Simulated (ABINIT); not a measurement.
# MoPt (P-6m2) in ABINIT: further runs

The runs below take MoPt through relaxation of cell and atoms, with LDA, PBEsol.

Everything below comes from runs of ABINIT 10.8.3 (patched build). Logs are shortened: lines on timing, memory, paths and dates and some standing lists are left out, and cuts for length are marked. The log counts tension as positive stress, the text compression.

**1. The structure**

It takes space group P-6m2 (No. 187, hexagonal). Conventional cell: a = 2.821 Å, b = 2.821 Å, c = 4.527 Å, α = 90.00°, β = 90.00°, γ = 120.00°. Pt (site symmetry -6m2) has 6 Mo at 2.79 Å and 6 Pt at 2.82 Å as nearest neighbours. Around Mo (site symmetry -6m2) lie 6 Pt at 2.79 Å and 6 Mo at 2.82 Å.

The cell comes from a database or a generator and needn't be the stable form of this composition.

**2. Relaxation of cell and atoms, LDA**

The input, run.abi:

```
# Pseudopotentials
pp_dirpath "./"
pseudos "Pt.LDA_PW-JTH.xml, Mo.LDA_PW-JTH.xml"

# Structure
acell 2.8214747274 2.8214747273 4.527088 Angstrom
rprim
     1.0000000000     0.0000000000     0.0000000000
    -0.5000000000     0.8660254038     0.0000000000
     0.0000000000     0.0000000000     1.0000000000
ntypat 2
znucl 78 42
natom 2
typat 1 2
xred
     0.3333333333     0.6666666667     0.5000000000
     0.6666666667     0.3333333333     0.0000000000
chkprim 0
chksymtnons 0
tolsym 1.0e-6

# Plane-wave basis
ecut 16.0
pawecutdg 32.0
pawovlp -1

# k points
kptopt 1
ngkpt 11 11 6
nshiftk 1
shiftk 0.0 0.0 0.0

# Exchange and correlation
ixc 7

# Bands and occupations
nband 16
occopt 3
tsmear 0.05 eV

# SCF cycle
nstep 100
tolvrs 1.0e-9

# Output
iomode 3
prtwf 0
prtden 0
prteig 0
prtebands 0
enunit 2

# Relaxation
ionmov 2
ntime 60
tolmxf 0.0005
optcell 2
dilatmx 1.08
ecutsm 0.5
```

Potentials or basis: JTH PAW LDA v2.0.

On the command line:

```console
$ abinit run.abi > log 2>&1
```

run.abo:

```text
.Version 10.8.3 of ABINIT
 Symmetries : space group P-6 m 2 (#187); Bravais hP (primitive hexag.)
================================================================================
 Values of the parameters that define the memory need of the present run
     intxc =       0    ionmov =       2      iscf =      17    lmnmax =      18
     lnmax =       6     mgfft =      36  mpssoang =       3    mqgrid =    3001
     natom =       2  nloc_mem =       2    nspden =       1   nspinor =       1
    nsppol =       1      nsym =      12    n1xccc =       1    ntypat =       2
    occopt =       3   xclevel =       1
       mpw =         825          nfft =       20736          nkpt =          64
 PAW method is used; the additional fine FFT grid is defined by:
   mgfftf=        48    nfftf =     43200
================================================================================
================================================================================

--------------------------------------------------------------------------------
------------- Echo of variables that govern the present computation ------------
--------------------------------------------------------------------------------
 -outvars: echo values of preprocessed input variables --------
            acell      5.3318145060E+00  5.3318145058E+00  8.5549564679E+00 Bohr
              amu      1.95080000E+02  9.59400000E+01
          chkprim           0
      chksymtnons           0
          dilatmx      1.08000000E+00
             ecut      1.60000000E+01 Hartree
           ecutsm      5.00000000E-01 Hartree
           enunit           2
           ionmov           2
                       outvar_i_n : Printing only first  50 k-points.
              ixc           7
                       outvar_i_n : Printing only first  50 k-points.
         kptrlatt       11    0    0      0   11    0      0    0    6
          kptrlen      5.13297388E+01
            natom           2
            nband          16
            ngfft          24      24      36
          ngfftdg          30      30      48
             nkpt          64
            nstep         100
             nsym          12
            ntime          60
           ntypat           2
                       prtocc : prtvol=0, do not print more k-points.
           occopt           3
          optcell           2
        pawecutdg      3.20000000E+01 Hartree
          pawovlp     -1.0000000000E+00
           prtden           0
        prtebands           0
           prteig           0
            prtwf           0
            rprim      1.0000000000E+00  0.0000000000E+00  0.0000000000E+00
                      -5.0000000000E-01  8.6602540380E-01  0.0000000000E+00
                       0.0000000000E+00  0.0000000000E+00  1.0000000000E+00
          spgroup         187
           tolmxf      5.00000000E-04
           tolsym      1.00000000E-06
           tolvrs      1.00000000E-09
           tsmear      1.83746611E-03 Hartree
            typat      1  2
           useylm           1
                       outvars : Printing only first  50 k-points.
           xangst     -1.0774027106E-10  1.6289791934E+00  2.2635440000E+00
                       1.4107373636E+00  8.1448959676E-01  0.0000000000E+00
            xcart     -2.0359960504E-10  3.0783245404E+00  4.2774782339E+00
                       2.6659072527E+00  1.5391622703E+00  0.0000000000E+00
             xred      3.3333333330E-01  6.6666666670E-01  5.0000000000E-01
                       6.6666666663E-01  3.3333333337E-01  0.0000000000E+00
            znucl       78.00000   42.00000

================================================================================

 chkinp: Checking input parameters for consistency.

================================================================================
== DATASET  1 ==================================================================

--- !DatasetInfo
iteration_state: {dtset: 1, }
dimensions: {natom: 2, nkpt: 64, mband: 16, nsppol: 1, nspinor: 1, nspden: 1, mpw: 825, }
cutoff_energies: {ecut:  16.0, pawecutdg:  32.0, }
electrons: {nelect:   2.40000000E+01, charge:   0.00000000E+00, occopt:   3.00000000E+00, tsmear:   1.83746611E-03, }
meta: {optdriver: 0, ionmov: 2, optcell: 2, iscf: 17, paral_kgb: 0, }
...

 Exchange-correlation functional for the present dataset will be:
  LDA: Perdew-Wang 92 LSD fit to Ceperley-Alder data - ixc=7
  J.P.Perdew and Y.Wang, PRB 45, 13244 (1992)

 Real(R)+Recip(G) space primitive vectors, cartesian coordinates (Bohr,Bohr^-1):
 R(1)=  5.3318145  0.0000000  0.0000000  G(1)=  0.1875534  0.1082840  0.0000000
 R(2)= -2.6659073  4.6174868  0.0000000  G(2)=  0.0000000  0.2165680  0.0000000
 R(3)=  0.0000000  0.0000000  8.5549565  G(3)=  0.0000000  0.0000000  0.1168913
[... 25 lines left out ...]
 Spheres core radius: rc_sph= 2.20740211
 Shapefunction is SIN type: shapef(r)=[sin(pi*r/rshp)/(pi*r/rshp)]**2
 Radius for shape functions =  1.91008465
 Compensation charge density is not taken into account in XC energy/potential

   1.38774990E+03                                ecore*ucvol(ha*bohr**3)
--------------------------------------------------------------------------------

================================================================================

=== [ionmov= 2] Broyden-Fletcher-Goldfarb-Shanno method (forces)
================================================================================

--- Iteration: ( 1/60) Internal Cycle: (1/1)
--------------------------------------------------------------------------------

---SELF-CONSISTENT-FIELD CONVERGENCE--------------------------------------------
[... 505 lines left out ...]
 Difference of energy with previous step (new-old):
           Absolute (Ha)=-3.14861E-06
           Relative     =-3.27093E-08

 At Broyd/MD step   5, gradients are converged :
  max grad (force/stress) = 8.9121E-05 < tolmxf= 5.0000E-04 ha/bohr (free atoms)

================================================================================

 ----iterations are completed or convergence reached----

 Mean square residual over all n,k,spin=   25.444E-11; max=  24.337E-08
 reduced coordinates (array xred) for    2 atoms
       0.333333333300      0.666666666700      0.500000000000
       0.666666666633      0.333333333367      0.000000000000
 rms dE/dt=  4.6638E-28; max dE/dt=  1.0771E-27; dE/dt below (all hartree)
    1       0.000000000000      0.000000000000      0.000000000000
    2      -0.000000000000      0.000000000000      0.000000000000

 cartesian coordinates (angstrom) at end:
    1     -0.00000000010555     1.59586267862721     2.22841466152505
    2      1.38205762047582     0.79793133935350     0.00000000000000

 cartesian forces (hartree/bohr) at end:
    1     -0.00000000000000    -0.00000000000000    -0.00000000000000
    2      0.00000000000000     0.00000000000000    -0.00000000000000
 frms,max,avg= 6.1954741E-29 1.0416733E-28   0.000E+00  0.000E+00  0.000E+00 h/b

 cartesian forces (eV/Angstrom) at end:
    1     -0.00000000000000    -0.00000000000000    -0.00000000000000
    2      0.00000000000000     0.00000000000000    -0.00000000000000
 frms,max,avg= 3.1858409E-27 5.3564996E-27   0.000E+00  0.000E+00  0.000E+00 e/A
 length scales=  5.223420786307  5.223420786192  8.422186810480 bohr
              =  2.764115241195  2.764115241135  4.456829323050 angstroms
 Fermi (or HOMO) energy (hartree) =   0.45465   Average Vxc (hartree)=  -0.47295
 Eigenvalues (hartree) for nkpt=  64  k points:
 kpt#   1, nband= 16, wtk=  0.00138, kpt=  0.0000  0.0000  0.0000 (reduced coord)
  -1.78795   -0.84185   -0.81060   -0.81060    0.09497    0.20604    0.30515    0.30515
   0.35523    0.36223    0.36223    0.42565    0.42565    0.46390    0.53752    0.53752
      occupation numbers for kpt#   1
   2.00000    2.00000    2.00000    2.00000    2.00000    2.00000    2.00000    2.00000
   2.00000    2.00000    2.00000    2.00000    2.00000    0.01296    0.00000    0.00000
 prteigrs : prtvol=0 or 1, do not print more k-points.

 Fermi (or HOMO) energy (eV) =  12.37161   Average Vxc (eV)= -12.86968
 Eigenvalues (   eV  ) for nkpt=  64  k points:
 kpt#   1, nband= 16, wtk=  0.00138, kpt=  0.0000  0.0000  0.0000 (reduced coord)
 -48.65254  -22.90794  -22.05768  -22.05768    2.58437    5.60669    8.30350    8.30350
   9.66637    9.85685    9.85685   11.58242   11.58242   12.62326   14.62674   14.62674
 prteigrs : prtvol=0 or 1, do not print more k-points.

--- !EnergyTerms
iteration_state     : {dtset: 1, itime: 5, icycle: 1, }
comment             : Components of total free energy in Hartree
kinetic             :  1.76087658459000E+01
hartree             :  1.29028297082713E+01
xc                  : -6.78201487819378E+00
Ewald energy        : -9.07224347065405E+01
psp_core            :  6.97341766071963E+00
local_psp           : -4.71298043657971E+01
PAW spherical_terms :  1.08893777472403E+01
internal            : -9.62598629884001E+01
'-kT*entropy'       : -3.67063724342960E-04
total_energy        : -9.62602300521244E+01
total_energy_eV     : -2.61937430007535E+03
...

--- !EnergyTermsDC
iteration_state     : {dtset: 1, itime: 5, icycle: 1, }
comment             : '"Double-counting" decomposition of free energy'
band_energy         : -3.56578412582476E+00
Ewald energy        : -9.07224347065405E+01
psp_core            :  6.97341766071963E+00
xc_dc               : -1.12326531596754E+01
PAW spherical_terms :  2.28757782928897E+00
internal            : -9.62598765020321E+01
'-kT*entropy'       : -3.67063724342960E-04
total_energy_dc     : -9.62602435657564E+01
total_energy_dc_eV  : -2.61937466780001E+03
...

--- !EnergyTermsWithPAWCore
iteration_state     : {dtset: 1, itime: 5, icycle: 1, }
comment             : 'Components of total free energy, including PAW core contributions'
Total energy        : -2.24483951856911E+04
Total energy DC     : -2.24483951992047E+04
Total energy (eV)   : -6.10851952000261E+05
Total energy DC (eV): -6.10851952367986E+05
...

 Cartesian components of stress tensor (hartree/bohr^3)
  sigma(1 1)=  8.91209801E-07  sigma(3 2)=  0.00000000E+00
  sigma(2 2)=  8.91211026E-07  sigma(3 1)=  0.00000000E+00
  sigma(3 3)=  2.25770595E-07  sigma(2 1)= -7.17069112E-13

-Cartesian components of stress tensor (GPa)         [Pressure= -1.9694E-02 GPa]
- sigma(1 1)=  2.62202976E-02  sigma(3 2)=  0.00000000E+00
- sigma(2 2)=  2.62203336E-02  sigma(3 1)=  0.00000000E+00
- sigma(3 3)=  6.64240022E-03  sigma(2 1)= -2.10969016E-08

== END DATASET(S) ==============================================================
================================================================================

 -outvars: echo values of variables after computation  --------
            acell      5.2234207863E+00  5.2234207862E+00  8.4221868105E+00 Bohr
           etotal     -9.6260243566E+01
            fcart     -2.5774730137E-29 -1.0416733168E-28 -0.0000000000E+00
                       2.5774730137E-29  1.0416733168E-28 -0.0000000000E+00
            rprim      1.0000000000E+00  0.0000000000E+00  0.0000000000E+00
                      -4.9999999999E-01  8.6602540379E-01  0.0000000000E+00
                       0.0000000000E+00  0.0000000000E+00  1.0000000000E+00
           strten      8.9120980134E-07  8.9121102601E-07  2.2577059456E-07
                       0.0000000000E+00  0.0000000000E+00 -7.1706911202E-13
           xangst     -1.0554977693E-10  1.5958626786E+00  2.2284146615E+00
                       1.3820576205E+00  7.9793133935E-01  0.0000000000E+00
             xred      3.3333333330E-01  6.6666666670E-01  5.0000000000E-01
                       6.6666666663E-01  3.3333333337E-01  0.0000000000E+00
 Calculation completed.
```

It took 2.3 min on 1 thread of Arm Neoverse V2, shared host; peak memory 0.11 GiB.

What came out:

* Free energy: -2619.3747 eV
* Relaxed volume: 14.74 Å³/atom
* Relaxed cell: a = 2.764 Å, b = 2.764 Å, c = 4.457 Å, α = 90.00°, β = 90.00°, γ = 120.00°
* Space group after relaxing (to 0.05 Å): P-6m2 (No. 187)
* Energy gained by relaxing: 43.8 meV/atom
* Ionic steps: 5
* Pressure after relaxing: 0.0 GPa
* Band gap on the k mesh: none (metal or under the smearing width)
* Valence electrons inside the program's atomic spheres: Pt 8.79; Mo 11.32

Step by step:
```
step  energy change (eV)  largest force (eV/Å)  pressure (GPa)  volume (Å³)
   1              0.0000                0.0000          -15.39        31.21
   2             -0.0847                0.0000           -2.78        29.76
   3             -0.0873                0.0000            0.27        29.47
   4             -0.0874                0.0000            0.08        29.48
   5             -0.0875                0.0000           -0.02        29.49
```

Final structure:
```cif
data_structure
_symmetry_space_group_name_H-M 'P 1'
_symmetry_Int_Tables_number 1
_cell_length_a 2.7641
_cell_length_b 2.7641
_cell_length_c 4.4568
_cell_angle_alpha 90.000
_cell_angle_beta 90.000
_cell_angle_gamma 120.000
_cell_volume 29.49
loop_
_atom_site_label
_atom_site_type_symbol
_atom_site_fract_x
_atom_site_fract_y
_atom_site_fract_z
_atom_site_occupancy
Pt1 Pt 0.33333 0.66667 0.50000 1
Mo1 Mo 0.66667 0.33333 0.00000 1
```

**3. Relaxation of cell and atoms, PBEsol**

run.abi, as its differences from that of step 2:

```diff
@@ -2,3 +2,3 @@
 pp_dirpath "./"
-pseudos "Pt.LDA_PW-JTH.xml, Mo.LDA_PW-JTH.xml"
+pseudos "Pt.GGA_PBE-JTH.xml, Mo.GGA_PBE-JTH.xml"
 
@@ -24,2 +24,3 @@
 pawecutdg 32.0
+pawxcdev 0
 pawovlp -1
@@ -33,3 +34,3 @@
 # Exchange and correlation
-ixc 7
+ixc -116133
```

Potentials or basis: JTH PAW PBE v2.0.

On the command line:

```console
$ abinit run.abi > log 2>&1
```

Run time: 2.8 min. Hardware: 1 thread of Arm Neoverse V2, shared host; peak memory 0.13 GiB.

Results (log left out):

```yaml
Free_energy: -2610.2279 eV
Relaxed_volume: 15.04 Å³/atom
Relaxed_cell: a = 2.783 Å, b = 2.783 Å, c = 4.485 Å, α = 90.00°, β = 90.00°, γ = 120.00°
Space_group_after_relaxing_to_0.05_Å: P-6m2 (No. 187)
Energy_gained_by_relaxing: 18.4 meV/atom
Ionic_steps: 5
Pressure_after_relaxing: 0.0 GPa
Band_gap_on_the_k_mesh: none (metal or under the smearing width)
Valence_electrons_inside_the_program's_atomic_spheres: Pt 8.73; Mo 11.29
```

The path:
```tsv
step	energy change (eV)	largest force (eV/Å)	pressure (GPa)	volume (Å³)
1	0.0000	0.0000	-9.98	31.21
2	-0.0355	0.0000	-1.81	30.27
3	-0.0367	0.0000	0.12	30.07
4	-0.0368	0.0000	0.08	30.07
5	-0.0369	0.0000	0.00	30.07
```

Final structure:
```cif
data_structure
_symmetry_space_group_name_H-M 'P 1'
_symmetry_Int_Tables_number 1
_cell_length_a 2.7825
_cell_length_b 2.7825
_cell_length_c 4.4851
_cell_angle_alpha 90.000
_cell_angle_beta 90.000
_cell_angle_gamma 120.000
_cell_volume 30.07
loop_
_atom_site_label
_atom_site_type_symbol
_atom_site_fract_x
_atom_site_fract_y
_atom_site_fract_z
_atom_site_occupancy
Pt1 Pt 0.33333 0.66667 0.50000 1
Mo1 Mo 0.66667 0.33333 0.00000 1
```

Levels at points of the mesh, in eV from the Fermi level:
```tsv
k point	band 8	band 9	band 10	band 11	band 12	band 13	band 14	band 15	band 16
(0.00, 0.00, 0.00)	-3.95	-2.63	-2.45	-2.45	-0.75	-0.75	0.20	2.21	2.21
(0.00, 0.00, 0.50)	-4.09	-4.09	-2.76	-2.76	-2.24	0.06	0.06	2.12	2.12
```

Caveat: the PAW data sets were made with another functional, which shifts forces and pressure a little.

**4. For comparison**

An earlier run on the cell as given: functional PBE; potentials or basis JTH PAW PBE v2.0; cutoff 435 eV; k mesh 11 × 11 × 6; occupations fermi-dirac, width 0.05 eV; no spin polarisation.

* Pressure: -1.5 GPa
* Band gap on the k mesh: none (metal or under the smearing width)
* Valence electrons inside the program's atomic spheres: Pt 8.69; Mo 11.25

**5. Overview**

| task | level | potentials or basis | cell | cell freedom (optcell) | cutoff smearing ecutsm (Ha) | optimiser (ionmov) | force stop (Ha/bohr) | gap on the mesh (eV) | pressure (GPa) | relaxed volume (Å³/atom) |
| --- | --- | --- | --- | --- | --- | --- | --- | --- | --- | --- |
| relaxation of cell and atoms | LDA | JTH PAW LDA v2.0 | relaxed | 2 | 0.5 | 2 | 0.0005 | none | 0.0 | 14.74 |
| relaxation of cell and atoms | PBEsol | JTH PAW PBE v2.0 | relaxed | 2 | 0.5 | 2 | 0.0005 | none | 0.0 | 15.04 |
| single point | PBE | JTH PAW PBE v2.0 | as given | - | - | - | - | none | -1.5 | - |

Alike in all rows: no spin polarisation; k mesh 11 × 11 × 6; cutoff (eV) 435; smearing fermi-dirac 0.05 eV.

Caveats: the PAW data sets were made with another functional, which shifts forces and pressure a little (some runs).

Total energies depend on the potentials used, so only differences within one code and one set of settings carry meaning.
